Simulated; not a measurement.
## TiPd, one cell by several methods

```
Ti Pd
1.0
     3.17580    0.00000    0.00000
     0.00000    3.17580    0.00000
     0.00000    0.00000    3.17580
Ti Pd
1 1
Cartesian
  1.5879 1.5879 1.5879
  0.0000 0.0000 0.0000
```

Atoms are numbered in the order listed.

Structure from Materials Project entry mp-11546 (possibly hypothetical), not relaxed further.

Spin polarisation is left out, and whether a magnetic state lies lower isn't shown here.

All numbers are computed: DFT, LDA, PAW with the program's default frozen-core files, scalar-relativistic; DFT, LDA, all-electron PAW with datasets made for the crystal, scalar-relativistic; DFT, LDA, all-electron LAPW, scalar-relativistic.

For PAW: a Γ-centred 13×13×13 k mesh, Fermi–Dirac smearing of 0.05 eV, cutoff 420 eV, no spin polarisation; the PAW files were made with PBE, and the program remakes their frozen cores for this functional. The crystal-made all-electron datasets (AE datasets) take a cutoff of 260 eV at this cell. LAPW targets a basis error of 0.5 meV/atom. The runs share mesh, smearing and spin set-up. Plane-wave (PAW) pressures include the program's estimate of the Pulay term.

Stress and pressure are positive in compression.

Levels count from the Fermi level.

```tsv
quantity	PAW	AE datasets	LAPW
pressure (GPa)	-11.03	-11.04	-11.04
highest filled level at X (eV)	-0.544	-0.545	-0.545
lowest empty level at X (eV)	0.350	0.350	0.350
highest filled level at Γ (eV)	-2.995	-2.997	-2.997
lowest empty level at Γ (eV)	0.443	0.444	0.444
highest filled level at M (eV)	-0.731	-0.732	-0.731
lowest empty level at M (eV)	0.526	0.525	0.525
```

Timing: 3 timed runs behind this (inputs of 2 atoms) took 15 to 37 s of wall time each, on one thread of Arm Neoverse V1. Launch command: `dft run input.yaml --threads 1 --pin off --max-ram 2048MiB --backend cpu --events-out ev --progress --plain --runs-dir out`. The hosts were shared, so the times are rough. The program was a development build.
